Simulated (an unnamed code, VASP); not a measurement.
NiH in VASP and in the unnamed code

The input INCAR:

```
  PREC = Accurate
  ENCUT = 520
  EDIFF = 1E-7
  ISMEAR = 0
  SIGMA = 0.1
  LREAL = F
  LASPH = T
  NELM = 100
  ALGO = Fast
  ISIF = 2
  LWAVE = F
  LCHARG = F
  GGA = PE
  NBANDS = 12
```

The input KPOINTS:

```
Automatic mesh
0
Gamma
  20 20 20
```

The input POSCAR:

```
NiH
1.0
    0.0000000000      1.8230032459      1.8230032459
    1.8230032459      0.0000000000      1.8230032459
    1.8230032459      1.8230032459      0.0000000000
Ni H
1 1
Direct
    0.0000000000      0.0000000000      0.0000000000
    0.5000000000      0.5000000000      0.5000000000
```

Input for the unnamed code:

```yaml
crystal:
  lattice:
    - [0.0, 1.8230032459, 1.8230032459]
    - [1.8230032459, 0.0, 1.8230032459]
    - [1.8230032459, 1.8230032459, 0.0]
  atoms:
    - { symbol: Ni, position: [0.0, 0.0, 0.0] }
    - { symbol: H, position: [0.5, 0.5, 0.5] }
basis:
  ecutwfc: 420
kpoints:
  mp_grid: { grid: [20, 20, 20] }
hamiltonian:
  xc: pbe
scf:
  occupations: { method: gaussian, width: 0.1 }
output:
  forces: true
  stress: true
  eigenvalues: true
  write_density: true
  write_potential: true
  elf: true
  volumetric_format: npy
```

Alike in both runs: task single point; functional PBE; k mesh 20 × 20 × 20; occupations gaussian, width 0.1 eV; no spin polarisation.

```csv
,VASP,unnamed code
version,VASP 6.6.1,unnamed code
potentials or method,"VASP PAW PBE potentials, release 64 (Ni, H)","scalar-relativistic, plane waves, PAW"
plane-wave cutoff (eV),520,420
valence electrons in the cell,11,19
```

VASP gave:

| Property | Result |
| --- | --- |
| gap on the k mesh at the Fermi level (eV) | none |
| pressure (GPa) | 14.0 |

Question: Estimate the unnamed code's values.

Answer: gap on the k mesh at the Fermi level (eV): none; pressure (GPa): 14.1.

A gap of «none» marks a metal or a gap that the smearing closes. The two sets of potentials don't hold the same shells in valence.

Spin polarisation is off, so any magnetic state and its effect on volume and gap are missing.

Cost of the runs:

|  | VASP | unnamed code |
| --- | --- | --- |
| wall time | not given | 3.8 s |
| run on | 1 core | 1 thread |
| processor | Intel Xeon Platinum 8488C (Sapphire Rapids) | Arm Neoverse V1 |
| launch command | `mpirun -np 1 vasp_std > vasp.out` | `dft run input.yaml --threads 1 --pin off --max-ram 2560MiB --backend cpu --events-out ev --progress --plain --runs-dir out` |

Each time is that of a single run on a host shared with other jobs, which can slow it. A run may also have computed things that aren't shown. The unnamed code was a development build. These times show the scale of the cost.
